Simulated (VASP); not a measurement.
InRh:

```
In Rh
1.0
     3.19600    0.00000    0.00000
     0.00000    3.19600    0.00000
     0.00000    0.00000    3.19600
In Rh
1 1
Direct
  0.50000 0.50000 0.50000
  0.00000 0.00000 0.00000
```

```yaml
Program: VASP 6.6.1
Task: relaxation of cell and atoms
Functional: PBE
Potentials_or_basis: VASP PAW PBE potentials, release 64 (In_d, Rh_pv)
Cutoff: 600 eV
k_mesh: 14 × 14 × 14
Occupations: gaussian, width 0.1 eV
Spin: no spin polarisation
```

At the start: pressure 6.5 GPa; volume 16.32 Å³/atom.

Problem. Where does the relaxation end?

Solution. Over 5 steps the energy falls by 12.6 meV/atom and the volume is 16.97 Å³/atom (+3.9 %); space group Pm-3m (No. 221, to 0.05 Å).

The path:
```csv
step,energy change (eV),largest force (eV/Å),pressure (GPa),volume (Å³)
1,0.0000,0.0000,6.51,32.65
2,0.0216,0.0000,-7.30,35.88
3,-0.0252,0.0000,-0.08,33.96
4,-0.0252,0.0000,0.09,33.93
5,-0.0252,0.0000,0.04,33.93
```

Final structure:
```yaml
crystal:
  lattice:
    - [3.23742, 0.00000, 0.00000]
    - [0.00000, 3.23742, 0.00000]
    - [0.00000, 0.00000, 3.23742]
  atoms:
    - { symbol: In, position: [0.50000, 0.50000, 0.50000] }
    - { symbol: Rh, position: [0.00000, 0.00000, 0.00000] }
```

Cost: the PBE cell relaxation behind this (2 atoms in its input) needed 3.6 min on one MPI rank of Intel Xeon Platinum 8559C (Emerald Rapids). The command was `mpirun -np 1 vasp_std > vasp.out`. The host was shared, so the time is rough.
